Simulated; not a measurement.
This is a band-structure calculation with a plane-wave code on Mg2SnO4 (Fd-3m) from a database structure; the level of theory is PBE. The cell was relaxed beforehand with r2SCAN.

Input file:
```yaml
crystal:
  lattice:
    - [0.0, 4.2859073689, 4.2859073689]
    - [4.2859073689, 0.0, 4.2859073689]
    - [4.2859073689, 4.2859073689, 0.0]
  atoms:
    - { symbol: Mg, position: [0.625, 0.625, 0.125] }
    - { symbol: Mg, position: [0.625, 0.625, 0.625] }
    - { symbol: Mg, position: [0.125, 0.625, 0.625] }
    - { symbol: Mg, position: [0.625, 0.125, 0.625] }
    - { symbol: Sn, position: [0.25, 0.25, 0.25] }
    - { symbol: Sn, position: [0.0, 0.0, 0.0] }
    - { symbol: O, position: [0.3825746684, 0.8522759949, 0.3825746684] }
    - { symbol: O, position: [0.8522759949, 0.3825746684, 0.3825746684] }
    - { symbol: O, position: [0.3825746684, 0.3825746684, 0.3825746684] }
    - { symbol: O, position: [0.8674253316, 0.8674253316, 0.3977240051] }
    - { symbol: O, position: [0.3825746684, 0.3825746684, 0.8522759949] }
    - { symbol: O, position: [0.8674253316, 0.3977240051, 0.8674253316] }
    - { symbol: O, position: [0.3977240051, 0.8674253316, 0.8674253316] }
    - { symbol: O, position: [0.8674253316, 0.8674253316, 0.8674253316] }
kpoints:
  mp_grid: { grid: [6, 6, 6] }
  band_path:
    path:
      - [[0.0, 0.0, 0.0], [0.5, 1.411779062919e-35, 0.5], [0.625, 0.25, 0.625]]
      - [[0.375, 0.375, 0.75], [0.0, 0.0, 0.0], [0.5, 0.5, 0.5], [0.5, 0.25, 0.75], [0.5, 1.411779062919e-35, 0.5]]
    npoints: 10
hamiltonian:
  xc: pbe
scf:
  occupations: { method: fermi_dirac, width: 0.02 }
  n_extra_bands: 7
output:
  forces: true
  stress: true
  eigenvalues: true
```

Wall time 6.5 s on 1 × NVIDIA H100 80GB HBM3 with 2 threads of AMD EPYC 7R13 Processor (Zen 3), on a shared host, load about 3.5 per core; peak host memory 1.3 GiB.

What the program printed (shortened):
```
Pseudopotential: Mg, paw, valence charge 10, recommended cutoff 420 eV (normal)
Pseudopotential: Sn, paw, valence charge 14, recommended cutoff 420 eV (normal)
Pseudopotential: O, paw, valence charge 6, recommended cutoff 420 eV (normal)
Functional definition: PBE
Crystal: 14 atoms, lattice volume = 157.456 Å³
Basis set: ecut = 420 eV, 3119 PW (Γ)
Bands: 65, of which v1, the nominal top of the filled ones, is band 58 counted from 1 (57 counted from 0)
Symmetry: 48 space group operations
Space group: Fd-3m (ITA 227)
k-points: 16 of 216
SCF 1 converged in 6 iterations: F = -24294.415351 eV  dr2 = 2.50e-8
SCF converged after 6 iterations
Free energy (F): -24294.415351 eV
Fermi energy:    8.651736 eV
--- Forces (eV/Å), atoms counted from 1 ---
  atom   1  Mg      0.00000      0.00000      0.00000
  atom   2  Mg      0.00000      0.00000      0.00000
  atom   3  Mg      0.00000      0.00000      0.00000
  atom   4  Mg      0.00000      0.00000      0.00000
  atom   5  Sn      0.00000      0.00000      0.00000
  atom   6  Sn      0.00000      0.00000      0.00000
  atom   7  O     -0.13649      0.13649    -0.13649
  atom   8  O       0.13649    -0.13649    -0.13649
  atom   9  O       0.13649      0.13649      0.13649
  atom  10  O       0.13649      0.13649    -0.13649
  atom  11  O     -0.13649    -0.13649      0.13649
  atom  12  O       0.13649    -0.13649      0.13649
  atom  13  O     -0.13649      0.13649      0.13649
  atom  14  O     -0.13649    -0.13649    -0.13649
--- Stress (GPa, compression-positive) ---
        5.630496       0.000000       0.000000
        0.000000       5.630496       0.000000
        0.000000       0.000000       5.630496
  P = ⅓ Tr σ = 5.6305 GPa (56.305 kbar)
```

Levels along the path, in eV from the valence top (v1 is the last filled band, c1 the first empty one):
```
point  distance (1/Å)     v3     v2     v1    c1    c2
    Γ            0.00   0.00   0.00   0.00  2.15  4.16
    ·            0.15  -0.22  -0.03  -0.03  2.42  4.27
    ·            0.29  -0.33  -0.13  -0.13  2.99  4.52
    ·            0.44  -0.31  -0.28  -0.28  3.61  4.73
    ·            0.59  -0.45  -0.32  -0.31  4.16  4.76
    X            0.73  -0.55  -0.31  -0.31  4.56  4.56
    ·            0.78  -0.55  -0.32  -0.30  4.57  4.57
    ·            0.84  -0.55  -0.34  -0.29  4.57  4.57
    ·            0.89  -0.54  -0.39  -0.27  4.57  4.59
    ·            0.94  -0.54  -0.44  -0.25  4.55  4.60
    U            0.99  -0.53  -0.51  -0.22  4.52  4.61
    K            0.99  -0.53  -0.51  -0.22  4.52  4.61
    ·            1.07  -0.60  -0.51  -0.18  4.40  4.64
    ·            1.23  -0.47  -0.46  -0.11  3.96  4.65
    ·            1.38  -0.42  -0.25  -0.05  3.36  4.58
    ·            1.54  -0.38  -0.09  -0.01  2.73  4.39
    ·            1.69  -0.08  -0.01   0.00  2.23  4.20
    Γ            1.77   0.00   0.00   0.00  2.15  4.16
    ·            1.83  -0.05   0.00   0.00  2.20  4.19
    ·            1.96  -0.35  -0.02  -0.02  2.56  4.32
    ·            2.09  -0.34  -0.07  -0.07  3.05  4.46
    ·            2.21  -0.32  -0.13  -0.13  3.53  4.48
    ·            2.34  -0.27  -0.20  -0.20  3.93  4.34
    L            2.40  -0.25  -0.23  -0.23  4.02  4.28
    ·            2.46  -0.27  -0.22  -0.22  4.03  4.29
    ·            2.56  -0.38  -0.23  -0.21  4.11  4.40
    ·            2.66  -0.51  -0.26  -0.24  4.25  4.54
    ·            2.77  -0.57  -0.32  -0.30  4.41  4.64
    ·            2.87  -0.48  -0.39  -0.38  4.56  4.65
    W            2.92  -0.44  -0.43  -0.43  4.61  4.61
    ·            2.96  -0.46  -0.41  -0.41  4.61  4.61
    ·            3.03  -0.51  -0.37  -0.37  4.60  4.60
    ·            3.11  -0.54  -0.34  -0.34  4.59  4.59
    ·            3.18  -0.55  -0.32  -0.32  4.57  4.57
    ·            3.25  -0.55  -0.31  -0.31  4.57  4.57
    X            3.29  -0.55  -0.31  -0.31  4.56  4.56
```

The PBE gap is direct at Γ: 2.15 eV. Edges are sought over the mesh and the listed points. With the atoms held, the mean pressure is +5.63 GPa (compression positive). The largest force is 0.24 eV/Å.

No spin polarisation and no zero-point or thermal motion.

No spin-orbit coupling is included; it can move band edges with weight on the heavy atoms by tenths of an eV.
